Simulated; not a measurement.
BAs, DFT, LDA, all-electron LAPW, scalar-relativistic, run on 1 thread of Intel(R) Xeon(R) 6975P-C (Granite Rapids) on a shared host.

The geometry is COD entry 9008833, unchecked; take it as a test cell. The listed cell was then made from it by scaling, straining or moving an atom.

Command: `dft run input.yaml --threads 1 --pin off --max-ram 3072MiB --backend cpu --events-out ev --progress --plain --runs-dir out`

```yaml
crystal:
  lattice:
    - [-0.04777, 2.364615, 2.364615]
    - [2.364615, -0.04777, 2.364615]
    - [2.364615, 2.364615, -0.04777]
  atoms:
    - { symbol: B, position: [0.0, 0.0, 0.0] }
    - { symbol: As, position: [0.75, 0.75, 0.75] }
kpoints:
  mp_grid: { grid: [13, 13, 13] }
  band_path:
    path:
      - [0.0, 0.0, 0.0]
      - [0.5, 0.5, 0.5]
      - [0.2551801333, 0.5, 0.7448198667]
      - [-0.2551801333, 0.2551801333, 0.5]
      - [0.0, 0.0, 0.5]
      - [0.0, 0.0, 0.0]
      - [-0.3775900666, 0.0, 0.3775900666]
      - [0.0, 0.3775900666, 0.6224099334]
      - [0.0, 0.5, 0.5]
    npoints: 5
scf:
  occupations: { method: fermi_dirac, width: 0.05 }
hamiltonian:
  xc: lda
  pseudopotentials: { kind: all_electron, lapw: { basis_error: 0.0005 } }
output:
  forces: true
  stress: true
  eigenvalues: true
```

(1) How large is the problem that the program sets up?

(2) Estimate the wall time and the peak memory.

Results:

(1) 231 irreducible k-points, 423 plane waves at Γ, 18 bands.

(2) 28 s of wall time for 7 SCF iterations, with a peak of 0.56 GiB. Times on shared machines scatter by tens of per cent.
